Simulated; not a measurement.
Structure from Materials Project entry mp-316 (possibly hypothetical), not relaxed further.

An input for MnV and the output that it gave: DFT, r2SCAN, all-electron PAW with datasets made for the crystal, scalar-relativistic.

```yaml
crystal:
  lattice:
    - [2.85576869, 0.0, 0.0]
    - [0.0, 2.85576869, 0.0]
    - [0.0, 0.0, 2.85576869]
  atoms:
    - { symbol: Mn, position: [0.0, 0.0, 0.0] }
    - { symbol: V, position: [0.5, 0.5, 0.5] }
kpoints:
  mp_grid: { grid: [14, 14, 14] }
  band_path:
    path:
      - [0.0, 0.0, 0.0]
      - [0.0, 0.5, 0.0]
      - [0.5, 0.5, 0.0]
      - [0.0, 0.0, 0.0]
      - [0.5, 0.5, 0.5]
      - [0.0, 0.5, 0.0]
      - [0.5, 0.5, 0.5]
      - [0.5, 0.5, 0.0]
    npoints: 8
scf:
  occupations: { method: fermi_dirac, width: 0.08 }
hamiltonian:
  xc: r2scan
  pseudopotentials: { kind: all_electron, datasets: crystal }
output:
  forces: true
  stress: true
  eigenvalues: true
  efg: { contact_densities: true }
```

The log:

```
hamiltonian.pseudopotentials.datasets: crystal makes datasets for this crystal and solves the spheres of its atoms anew in each pass: cutoff 320.0 eV, the density's 2240.0 eV; for an error of 0.50 meV an atom under PBE, 1.0 meV for the cell; an energy difference from a run of another recipe may be off by several times the error for the cell, under r2SCAN by more, where some 0.1 meV an atom stays at smaller errors; V in spheres of 1.244 Å, 13 of its electrons in bands; Mn in spheres of 1.222 Å, 15 of its electrons in bands
band count auto-derived: 21 (N_el = 28.0; filled up to band 14; 18 by the electrons, moments and atoms)
Engine: dft
Pseudopotentials: kind: all_electron
Pseudopotential: Mn, paw, valence charge 15, recommended cutoff 320 eV (normal), Koelling and Harmon's equation, gaussian nucleus
Pseudopotential: V, paw, valence charge 13, recommended cutoff 320 eV (normal), Koelling and Harmon's equation, gaussian nucleus
Functional definition: r2SCAN
  parameter k0 = 0.174
  parameter k1 = 0.065
  parameter a1 = 4.9479
  exchange = r2scan_x(k0 = k0, k1 = k1, a1 = a1)
  correlation = r2scan_c
Crystal: 2 atoms, lattice volume = 23.290 Å³
Basis set: ecut = 320 eV, 305 PW (Γ), exchange–correlation on 72×72×72 points (27 copies of the dense FFT grid, shifted against one another)
Bands: 21, of which v1, the nominal top of the filled ones, is band 14 counted from 1 (13 counted from 0)
Symmetry: 48 space group operations
Space group: Pm-3m (ITA 221), of the structure as read, at distance tolerance 2.9e-5 Å
k-points: 120 of 2744
Non-local potential: Mn, projectors of the file, l = 0: 2, l = 1: 2, l = 2: 2
Non-local potential: V, projectors of the file, l = 0: 2, l = 1: 2, l = 2: 2
PAW form: soft (Blöchl's): semilocal exchange-correlation on the pseudo side does not see the compensation charge
PAW one-centre angular grid: Mn, 590 points (default); XC on its mesh's 1899 points in the sphere
PAW one-centre angular grid: V, 590 points (default); XC on its mesh's 1913 points in the sphere
Initial density: superposition of atomic densities (neutral atoms: chi_scale 0, normalization atom)
Initial wavefunctions: pseudopotential atomic-orbital guess
Functional: x = r2scan, c = r2scan; τ floored in thin density (d = 2e-4 eV/Å³)
iter 1 solved again at ethr=3.71e-2 eV; its pass at ethr=1.00e-1 eV (dr2=1.04e1 eV) is discarded
SCF iter   1: F=—  HF=-57374.638479 eV  |F-HF|=—  |Δ(HF+E_count)|=         —  Δρ=2.32e-1  dr2=1.05e1  dr2_τ=3.10e-2  ethr=3.71e-2  ⟨swp⟩=2.0  Hψ=13091  notcnv=0
preconditioner: auto → none  [metal: Δε(μ)=0.015 eV  Ē_g=7.276 eV  σ=0.080 eV  W_gap=0.05  n_scr=6 (ndim 8)  ℏωp=26.7 eV  f_vac=0.000  D(μ)=0.69/eV (n_scr^D=6)  sad-step TF]
SCF iter   2: F=—  HF=-57372.110698 eV  |F-HF|=—  |Δ(HF+E_count)|=    2.53e0  Δρ=1.15e-1  dr2=3.90e0  dr2_τ=1.96e-2  ethr=3.71e-2  ⟨swp⟩=3.0  Hψ=5701  notcnv=0  defer=1
SCF iter   3: F=—  HF=-57387.199683 eV  |F-HF|=—  |Δ(HF+E_count)|=    1.51e1  Δρ=8.58e-1  dr2=2.23e2  dr2_τ=1.37e0  ethr=1.39e-2  ⟨swp⟩=3.8  Hψ=7066  notcnv=0  defer=2  recentre
SCF iter   4: F=—  HF=-57372.118910 eV  |F-HF|=—  |Δ(HF+E_count)|=    1.51e1  Δρ=1.23e-1  dr2=4.73e0  dr2_τ=3.76e-2  ethr=1.39e-2  ⟨swp⟩=3.8  Hψ=6890  notcnv=0
iter 5 solved again at ethr=3.23e-4 eV; its pass at ethr=1.39e-2 eV (dr2=9.04e-2 eV) is discarded
SCF iter   5: F=—  HF=-57371.853833 eV  |F-HF|=—  |Δ(HF+E_count)|=   2.65e-1  Δρ=2.07e-2  dr2=8.86e-2  dr2_τ=2.66e-4  ethr=3.23e-4  ⟨swp⟩=2.2  Hψ=11375  notcnv=0  defer=3
SCF iter   6: F=—  HF=-57371.956043 eV  |F-HF|=—  |Δ(HF+E_count)|=   1.02e-1  Δρ=3.71e-2  dr2=2.85e-1  dr2_τ=1.33e-3  ethr=3.16e-4  ⟨swp⟩=3.6  Hψ=7316  notcnv=0  recentre
SCF iter   7: F=—  HF=-57371.883207 eV  |F-HF|=—  |Δ(HF+E_count)|=   7.28e-2  Δρ=5.14e-3  dr2=3.40e-3  dr2_τ=3.71e-5  ethr=3.16e-4  ⟨swp⟩=3.0  Hψ=6252  notcnv=0
SCF iter   8: F=—  HF=-57371.891376 eV  |F-HF|=—  |Δ(HF+E_count)|=   8.17e-3  Δρ=3.69e-3  dr2=2.96e-3  dr2_τ=3.70e-5  ethr=1.21e-5  ⟨swp⟩=2.0  Hψ=4258  notcnv=0
SCF iter   9: F=—  HF=-57371.891735 eV  |F-HF|=—  |Δ(HF+E_count)|=   3.59e-4  Δρ=2.31e-3  dr2=1.33e-3  dr2_τ=2.53e-6  ethr=1.06e-5  ⟨swp⟩=2.0  Hψ=5748  notcnv=0
SCF iter  10: F=—  HF=-57371.891641 eV  |F-HF|=—  |Δ(HF+E_count)|=   9.38e-5  Δρ=6.44e-4  dr2=8.97e-5  dr2_τ=6.69e-7  ethr=4.74e-6  ⟨swp⟩=2.1  Hψ=4272  notcnv=0
SCF iter  11: F=—  HF=-57371.891662 eV  |F-HF|=—  |Δ(HF+E_count)|=   2.14e-5  Δρ=1.99e-4  dr2=1.14e-5  dr2_τ=4.75e-8  ethr=3.20e-7  ⟨swp⟩=2.2  Hψ=5777  notcnv=0
SCF iter  12: F=—  HF=-57371.891662 eV  |F-HF|=—  |Δ(HF+E_count)|=   3.91e-7  Δρ=6.21e-5  dr2=1.13e-6  dr2_τ=1.99e-9  ethr=4.07e-8  ⟨swp⟩=2.0  Hψ=4257  notcnv=0
SCF iter  13: F=-57371.891662 eV  HF=-57371.891662 eV  |F-HF|=2.20e-9  |Δ(HF+E_count)|=   1.59e-8  Δρ=5.63e-6  dr2=6.16e-9  dr2_τ=2.26e-11  ethr=4.02e-9  ⟨swp⟩=2.0  Hψ=4257  notcnv=0
SCF 1 converged in 13 iterations: F = -57371.891661 eV  dr2 = 6.16e-9
  Residual-converged pass: ⟨swp⟩=3.8  Hψ=6065  notcnv=0  max |occ|·‖R‖ = 5.3e-6 eV (tolerance 5.3e-6 eV)  dr2=6.10e-9  dr2_τ=2.87e-11  dr2_onsite=3.40e-9  max |Δocc| = 1.8e-9
  greatest PAW one-centre occupation: 1.000 electrons in one spin orbital (limit 2), on the Mn atom at site 0 (counted from 0), in its partial waves of l = 1
NSCF: frozen V_eff on 57 k-points
SCF converged after 13 iterations
Free energy (F): -57371.891661 eV
Harris-Foulkes:  -57371.891661 eV  (|F-HF|=2.20e-9)
Internal energy: -57371.879388 eV  (E = F + TS)
E sigma→0 (E₀):  -57371.885524 eV
Entropy (-TS):   -0.012273 eV (-6.136 meV/atom)
Past the cutoff: the bands carry plane waves up to 2.50 times it, of which those up to 1.5 times it add -0.001336 eV an atom, each by itself; the spheres take 0.000740 eV an atom off the energy for waves past 2.50 times it
Past the cutoffs: a stress includes 0.0075 GPa for waves and charges beyond them, in addition to the slope of what the spheres take
In the spheres:  the bands' charges fall short by 1.1e-6 e at most (sound up to 1e-3)
Fermi energy:    19.680353 eV
--- Per-component energies (eV) ---
  The terms above E_closure are by the made datasets' own strengths, without shells solved beside the bands.
--- Forces (eV/Å), atoms counted from 1 ---
  atom   1  Mn    -0.00000000    -0.00000000    -0.00000000
  atom   2  V      0.00000000     0.00000000    -0.00000000
  max |Σ_I F_I| component: 2.15e-29 eV/Å
--- Stress (GPa, compression-positive) ---
       -0.664282      -0.000000       0.000000
       -0.000000      -0.664282       0.000000
        0.000000       0.000000      -0.664282
  P = ⅓ Tr σ = -0.6643 GPa (-6.643 kbar)
--- PAW observables at the nuclei: V_zz in 10²¹ V/m², potentials from the cell's mean, atoms counted from 1 ---
  atom   1  Mn V_zz =    +0.000000   η = 0.0000   by run symmetry: forbidden
            electrostatic potential = -3038.337690 V   contact ρ = 87732.948365 e/Å³
  atom   2  V  V_zz =    -0.000000   η = 0.0000   by run symmetry: forbidden
            electrostatic potential = -2699.763701 V   contact ρ = 65963.206497 e/Å³
--- Band table (eV; the first three rows and the last of 120) ---
  k-point 0: bands = ["-62.4712", "-47.2657", "-29.9086", "-29.9086", "-29.9086", "-19.8058", "-19.8058", "-19.8058", "11.3853", "15.4050", "15.4050", "18.7200", "18.7200", "18.7200", "21.2341", "21.2341", "22.5198", "22.5198", "22.5198"]
  k-point 1: bands = ["-62.4707", "-47.2645", "-29.9134", "-29.9078", "-29.9078", "-19.8209", "-19.8054", "-19.8054", "11.5031", "15.4665", "15.4696", "18.7123", "18.7123", "18.7550", "21.1505", "21.2653", "22.3612", "22.3612", "22.4760"]
  k-point 2: bands = ["-62.4692", "-47.2610", "-29.9269", "-29.9056", "-29.9056", "-19.8630", "-19.8042", "-19.8042", "11.8492", "15.6479", "15.6495", "18.6946", "18.6946", "18.8577", "20.9054", "21.3538", "21.9494", "21.9494", "22.3488"]
  k-point 119: bands = ["-62.4414", "-47.1800", "-29.9900", "-29.9900", "-29.9900", "-20.0408", "-20.0408", "-20.0408", "17.2261", "17.2261", "17.2261", "17.3055", "17.3055", "17.3055", "20.9400", "20.9400", "22.4634", "22.4634", "30.0549"]
```

Spin polarisation is left out, and whether a magnetic state lies lower isn't shown here.

Timing: the run behind this (2 atoms in its input) needed 66 s on one thread (processor not recorded). The program was a development build.
